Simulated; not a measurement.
# BaP2Rh2 (I4/mmm): single point with PBE

Aim: the single point of BaP2Rh2 with PBE.

Everything below comes from runs of the program. Logs are shortened: lines on timing, memory, paths and dates and some standing lists are left out, and cuts for length are marked.

**1. Starting point**

The structure is tetragonal, space group I4/mmm (No. 139). The conventional cell has a = 3.950 Å, b = 3.950 Å, c = 12.791 Å, α = 90.00°, β = 90.00°, γ = 90.00°. Around Ba (site symmetry 4/mmm) lie 8 P at 3.40 Å and 8 Rh at 3.76 Å. Around Rh (site symmetry -4m2) lie 4 P at 2.35 Å. P (site symmetry 4mm) is surrounded by 4 Rh at 2.35 Å.

The cell is a database's computed one.

**2. Single point, PBE**

File input.yaml:

```yaml
crystal:
  lattice:
    - [-1.9750285596, 1.9750285596, 6.3954343597]
    - [1.9750285596, -1.9750285596, 6.3954343597]
    - [1.9750285596, 1.9750285596, -6.3954343597]
  atoms:
    - { symbol: Ba, position: [0.0, 0.0, 0.0] }
    - { symbol: Rh, position: [0.25, 0.75, 0.5] }
    - { symbol: Rh, position: [0.75, 0.25, 0.5] }
    - { symbol: P, position: [0.34906778, 0.34906778, 0.0] }
    - { symbol: P, position: [0.65093222, 0.65093222, 0.0] }
hamiltonian:
  xc: pbe
  pseudopotentials: { kind: paw }
kpoints:
  mp_grid: { grid: [9, 9, 9] }
scf:
  occupations: { method: gaussian, width: 0.012 }
output:
  forces: true
  stress: true
  eigenvalues: true
```

Potentials or basis: built-in PAW.

The run is started by

```
> dft run input.yaml --threads 2 --pin off --max-ram 5632MiB --backend cpu --events-out ev --progress --plain --runs-dir out
```

The program printed:

```text
Warning: RAYON_NUM_THREADS=2 ignored (pool sized by the plan → 2); use --threads N
basis.fft_grid_basis auto: the FFT boxes are laid along the combinations [[1, 0, 1], [0, 1, 1], [0, 0, 1]] of the cell's own vectors, 3.950, 3.950 and 6.979 Å long. The dense box has 27×27×48 points. Along the cell's own vectors, as sized, it would have 48×48×48, 3.16 times as many. Of the 16 symmetry operations that the crystal satisfies within crystal.symmetry.tolerance (time reversal apart; of a slab, those that keep its plane) the dense box along the cell's own vectors carries 16, and the one as laid loses 12 of those. basis.fft_grid_basis: typed keeps the cell's own vectors: state it where this run's energies or levels are differenced outside the engine with another run's, or held beside a run that keeps those vectors.
Engine: dft, x86_64-unknown-linux-gnu
Pseudopotentials: kind: paw
Pseudopotential: Ba, paw, valence charge 10, recommended cutoff 420 eV (normal), Ba.paw
Pseudopotential: Rh, paw, valence charge 17, recommended cutoff 420 eV (normal), Rh.paw
Pseudopotential: P, paw, valence charge 5, recommended cutoff 420 eV (normal), P.paw
Functional definition: PBE
  parameter kappa = 0.804
  parameter beta = 0.06672455060314922
  exchange = pbe_x(kappa = kappa, mu = beta*pi^2/3)
  correlation = pbe_c(beta = beta)
Crystal: 5 atoms, lattice volume = 99.788 Å³
Basis set: ecut = 420 eV, 1977 PW (Γ), FFT grids on a1+a3, a2+a3, a3, exchange–correlation on 54×54×96 points (8 copies of the dense FFT grid, shifted against one another)
Bands: 33, of which v1, the nominal top of the filled ones, is band 27 counted from 1 (26 counted from 0)
Symmetry: 16 space group operations
Space group: I4/mmm (ITA 139), of the structure as read, at distance tolerance 4.6e-5 Å
k-points: 75 of 729
Non-local potential: Ba, projectors of the file, l = 0: 3, l = 1: 2, l = 2: 2, l = 3: 2
Non-local potential: Rh, projectors of the file, l = 0: 3, l = 1: 2, l = 2: 2, l = 3: 1
Non-local potential: P, projectors of the file, l = 0: 2, l = 1: 2, l = 2: 2
PAW form: soft (Blöchl's): semilocal exchange-correlation on the pseudo side does not see the compensation charge
PAW one-centre angular grid: Ba, 194 points (default); XC on 64 Gauss nodes
PAW one-centre angular grid: Rh, 590 points (default); XC on 64 Gauss nodes
PAW one-centre angular grid: P, 110 points (default); XC on 64 Gauss nodes
Initial density: superposition of atomic densities (neutral atoms: chi_scale 0, normalization atom), corrected by the library's trained network
Initial wavefunctions: pseudopotential atomic-orbital guess
Functional: x = pbe(κ = 0.804, μ = 0.2195149727645171), c = pbe(β = 0.06672455060314922)
SCF iter   1: F=—  HF=-20271.621697 eV  |F-HF|=—  |Δ(HF+E_count)|=         —  Δρ=2.33e-3  dr2=8.38e-3  ethr=1.77e-3  ⟨swp⟩=8.2  Hψ=12145  notcnv=0
preconditioner: auto → Kerker (q_TF=auto, 2.463 Å⁻¹)  [metal: Δε(μ)=0.004 eV  Ē_g=8.264 eV  σ=0.012 eV  W_gap=0.21  n_scr=32 (ndim 8)  ℏωp=22.3 eV  f_vac=0.000  D(μ)=2.63/eV (n_scr^D=20)]
SCF iter   2: F=—  HF=-20271.620336 eV  |F-HF|=—  |Δ(HF+E_count)|=   1.36e-3  Δρ=1.39e-3  dr2=3.33e-3  ethr=1.55e-5  ⟨swp⟩=2.7  Hψ=5634  notcnv=0  defer=122
SCF iter   3: F=—  HF=-20271.620296 eV  |F-HF|=—  |Δ(HF+E_count)|=   4.06e-5  Δρ=5.48e-4  dr2=4.45e-4  ethr=6.16e-6  ⟨swp⟩=2.0  Hψ=3531  notcnv=0  defer=122
SCF iter   4: F=—  HF=-20271.620279 eV  |F-HF|=—  |Δ(HF+E_count)|=   1.66e-5  Δρ=2.10e-4  dr2=8.61e-5  ethr=8.25e-7  ⟨swp⟩=2.4  Hψ=3636  notcnv=0  defer=47
automatic band count: iteration 4 solves 32 bands in place of 33: the levels show a gap, and the empty bands left out lie too high to hold charge; the band table lists the bands solved (type scf.n_extra_bands for more)
SCF iter   5: F=—  HF=-20271.620302 eV  |F-HF|=—  |Δ(HF+E_count)|=   2.25e-5  Δρ=6.77e-5  dr2=1.47e-5  ethr=1.60e-7  ⟨swp⟩=2.1  Hψ=3566  notcnv=0  defer=47
SCF iter   6: F=—  HF=-20271.620302 eV  |F-HF|=—  |Δ(HF+E_count)|=   3.18e-8  Δρ=1.78e-5  dr2=1.29e-6  ethr=2.73e-8  ⟨swp⟩=2.0  Hψ=3857  notcnv=0  defer=47
SCF iter   7: F=—  HF=-20271.620302 eV  |F-HF|=—  |Δ(HF+E_count)|=   1.64e-7  Δρ=7.45e-6  dr2=1.32e-7  ethr=2.38e-9  ⟨swp⟩=1.9  Hψ=3215  notcnv=0  defer=47
SCF iter   8: F=-20271.620302 eV  HF=-20271.620302 eV  |F-HF|=8.35e-9  |Δ(HF+E_count)|=   1.62e-8  Δρ=2.45e-6  dr2=1.08e-8  ethr=1.85e-10  ⟨swp⟩=8.9  Hψ=11147  notcnv=0
SCF 1 converged in 8 iterations: F = -20271.620302 eV  dr2 = 1.08e-8
SCF converged after 8 iterations
Free energy (F): -20271.620302 eV
Harris-Foulkes:  -20271.620302 eV  (|F-HF|=8.35e-9)
Internal energy: -20271.620133 eV  (E = F + TS)
E sigma→0 (E₀):  -20271.620217 eV
Entropy (-TS):   -0.000169 eV (-0.034 meV/atom)
Fermi energy:    13.427069 eV
--- Per-component energies (eV) ---
  E_band       = -437.736233
  E_kinetic    = 1464.726460
  E_local      = -6770.906408  (includes V_loc(G=0)·N_el)
  E_nonlocal   = 832.522703
  E_hartree    = 2725.058341
  E_xc         = -738.773197
  E_vxc        = -819.660515  (∫ρ·V_xc dr)
  E_paw        = -13539.192293  (= ΣΔE_a)
  E_vpaw       = -594.529450  (= ΣTr[D̂ρ^β])
  E_aug_tail   = 0.001767  (compensation charges beyond the density's cutoff)
  E_ewald      = -4245.057505
  E_smearing   = -0.000169  (= −TS)
  E_closure    = -0.000000  (closes the sum)
  Σ components = -20271.620302   (vs F -20271.620302, Δ=0.00e0)
--- Forces (eV/Å), atoms counted from 1 ---
  atom   1  Ba     0.00000000     0.00000000     0.00000000
  atom   2  Rh     0.00000000     0.00000000     0.00000000
  atom   3  Rh     0.00000000     0.00000000     0.00000000
  atom   4  P     -0.00000000     0.00000000     0.39132827
  atom   5  P      0.00000000     0.00000000    -0.39132827
  max |Σ_I F_I| component: 1.11e-16 eV/Å
--- Stress (GPa, compression-positive) ---
        1.475853       0.000000       0.000000
        0.000000       1.475853       0.000000
        0.000000      -0.000000       1.030333
  P = ⅓ Tr σ = 1.3273 GPa (13.273 kbar)
--- Band table (eV; the first three rows and the last of 75) ---
  k-point 0: bands = ["-65.8502", "-65.8021", "-33.9486", "-33.9486", "-33.6992", "-33.6992", "-33.6590", "-33.5989", "-14.7642", "-0.2860", "0.2746", "0.2746", "0.9104", "2.3360", "7.0602", "7.7042", "7.7042", "7.9048", "8.0188", "9.5260", "9.5260", "10.9240", "11.2074", "11.7939", "12.4326", "12.4326", "13.2030", "13.6717", "15.2679", "15.7027", "15.7027", "15.7611"]
  k-point 1: bands = ["-65.8474", "-65.8050", "-33.9528", "-33.9169", "-33.7330", "-33.6962", "-33.6554", "-33.6023", "-14.7489", "-0.2232", "0.0476", "0.1902", "1.2189", "2.3221", "7.2656", "7.5252", "7.8659", "7.9358", "8.2733", "9.2147", "9.5976", "10.8223", "11.2816", "11.5360", "11.8468", "12.0783", "13.4194", "13.7340", "14.7476", "15.3720", "15.9343", "16.2967"]
  k-point 2: bands = ["-65.8403", "-65.8120", "-33.9634", "-33.8361", "-33.8182", "-33.6886", "-33.6462", "-33.6109", "-14.7103", "-0.2338", "-0.0728", "-0.0148", "1.7233", "2.3004", "6.9969", "8.0503", "8.1675", "8.2974", "8.3649", "8.8275", "9.6067", "10.4699", "11.0258", "11.1117", "11.2212", "11.4255", "13.5614", "13.6497", "14.1725", "14.9243", "16.5997", "16.6078"]
  k-point 74: bands = ["-65.8488", "-65.8036", "-33.9419", "-33.9412", "-33.7075", "-33.7068", "-33.6571", "-33.6007", "-14.7558", "-0.5043", "0.1317", "0.2896", "1.6973", "1.9939", "7.1302", "7.4800", "7.6031", "7.9526", "8.1554", "9.4490", "9.4725", "10.7376", "11.6595", "12.0142", "12.3276", "12.6340", "12.8581", "13.5225", "14.5377", "15.1356", "15.5064", "17.4315"]
```

It took 2.2 s on 2 threads of AMD EPYC 9R45 (Zen 5), shared host; peak memory 0.57 GiB.

What came out:

```
Free energy            : -20271.6203 eV
Pressure               : 1.3 GPa
Largest force          : 0.391 eV/Å
Band gap on the k mesh : none (metal or under the smearing width)
```

Forces in eV/Å, atoms in the order of the input:
```
Ba   0.000  0.000  0.000
Rh   0.000  0.000  0.000
Rh   0.000  0.000  0.000
P    0.000  0.000  0.391
P    0.000  0.000 -0.391
```

Stress tensor (GPa, compression positive):
```
1.48 0.00 0.00
0.00 1.48 0.00
0.00 0.00 1.03
```

Levels at points of the mesh, in eV from the Fermi level:
| k point | band 25 | band 26 | band 27 | band 28 | band 29 | band 30 |
| --- | --- | --- | --- | --- | --- | --- |
| (0.00, 0.00, 0.00) | -0.99 | -0.99 | -0.22 | 0.24 | 1.84 | 2.28 |

Spin-orbit coupling is left out, which matters for the levels of Ba.
